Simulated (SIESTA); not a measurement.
Runs of SIESTA 5.4.2 on CuPd (Skaergaardite). It takes space group Pm-3m (No. 221, cubic). The conventional cell has a = 2.988 Å, b = 2.988 Å, c = 2.988 Å, α = 90.00°, β = 90.00°, γ = 90.00°. Pd (site symmetry m-3m) is surrounded by 8 Cu at 2.59 Å. Cu (site symmetry m-3m) has 8 Pd at 2.59 Å as nearest neighbours. 

| task | level | potentials or basis | cell | k mesh | optimiser | force tolerance | stress tolerance (GPa) | grid cutoff | gap on the mesh (eV) | pressure (GPa) | V0 of scaled cells (Å³/atom) | B0 (GPa) |
| --- | --- | --- | --- | --- | --- | --- | --- | --- | --- | --- | --- | --- |
| equation of state | PBEsol | PseudoDojo 0.4 standard (PBEsol files), DZP (energy shift 0.003 Ry; two zetas on semicore shells) | as given | 9 × 9 × 9 | - | - | - | 800 Ry | - | - | (b) | (a) |
| band structure | LDA | PseudoDojo 0.4 standard (LDA files), DZP (energy shift 0.003 Ry; two zetas on semicore shells) | as given | 9 × 9 × 9 | - | - | - | 800 Ry | none | -9.6 | - | - |
| relaxation of cell and atoms | PBEsol | PseudoDojo 0.4 standard (PBEsol files), DZP (energy shift 0.003 Ry; two zetas on semicore shells) | relaxed | 7 × 7 × 7 | Broyden | 0.01 eV/Å | 0.05 | 1200 Ry | none | 0.0 | - | - |
| equation of state | LDA | PseudoDojo 0.4 standard (LDA files), DZP (energy shift 0.003 Ry; two zetas on semicore shells) | as given | 9 × 9 × 9 | - | - | - | 800 Ry | - | - | 12.63 | 203 |
| band structure | PBEsol | PseudoDojo 0.4 standard (PBEsol files), DZP (energy shift 0.003 Ry; two zetas on semicore shells) | as given | 9 × 9 × 9 | - | - | - | 800 Ry | none | -3.5 | - | - |

Alike in all rows: no spin polarisation; smearing fermi-dirac 0.05 eV; energy shift 0.003 Ry.

Question: Fill in the values left out.

Answer: (a) 178; (b) 13.06.

Caveats: short orbitals over semicore shells can move pressures by several GPa; the basis of atomic orbitals isn't converged, which shifts pressures, moduli and gaps.

A k mesh can miss the band edges, and the runs leave out spin-orbit coupling on Pd.

A gap of «none» marks a metal or a gap under the smearing width.

Not every run made on this cell is shown here.

Wall time of the runs with 2 atoms in the input: PBEsol band structure, 79 s; LDA band structure, 2 min; PBEsol cell relaxation, 4.9 min; PBEsol equation of state, 9.5 min; LDA equation of state, 13 min. They ran on one thread of various AMD EPYC and Arm Neoverse processors. Each time covers all that its run computed. The hosts were shared with other jobs, which can slow a run.
